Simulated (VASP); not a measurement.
The system is KNbO3.

```
Nb K O
1.0
     4.02918    0.00000    0.00000
     0.00000    4.02918    0.00000
     0.00000    0.00000    4.02918
Nb K O
1 1 3
Direct
  0.50000 0.50000 0.50000
  0.00000 0.00000 0.00000
  0.50000 0.50000 0.00000
  0.50000 0.00000 0.50000
  0.00000 0.50000 0.50000
```

Measurements of this composition are mostly on another form, of space group No. 38.

* Program: VASP 6.6.1
* Task: relaxation of cell and atoms
* Functional: r2SCAN
* Potentials or basis: VASP PAW PBE potentials, release 64 (Nb_sv, K_sv, O)
* Cutoff: 600 eV
* k mesh: 5 × 5 × 5
* Occupations: fermi-dirac, width 0.05 eV
* Spin: no spin polarisation

At the start: pressure -4.6 GPa; volume 13.08 Å³/atom.

Q: Where does the relaxation end?

A: Over 3 steps the energy falls by 4.8 meV/atom and the volume is 12.76 Å³/atom (-2.5 %); space group Pm-3m (No. 221, to 0.05 Å).

Step by step:
| step | energy change (eV) | largest force (eV/Å) | pressure (GPa) | volume (Å³) |
| --- | --- | --- | --- | --- |
| 1 | 0.0000 | 0.0000 | -4.64 | 65.41 |
| 2 | 0.0121 | 0.0000 | 6.30 | 61.89 |
| 3 | -0.0241 | 0.0000 | -0.03 | 63.79 |

Final structure:
```
Nb K O
1.0
     3.99571    0.00000    0.00000
     0.00000    3.99571    0.00000
     0.00000    0.00000    3.99571
Nb K O
1 1 3
Direct
  0.50000 0.50000 0.50000
  0.00000 0.00000 0.00000
  0.50000 0.50000 0.00000
  0.50000 0.00000 0.50000
  0.00000 0.50000 0.50000
```

Caveat: the PAW data sets were made with another functional, which shifts forces and pressure a little.

Cost: the r2SCAN cell relaxation behind this (5 atoms in its input) took 2.4 min on one MPI rank of Intel Xeon Platinum 8488C (Sapphire Rapids). Command: `mpirun -np 1 vasp_std > vasp.out`. The host was shared, so the time is rough.
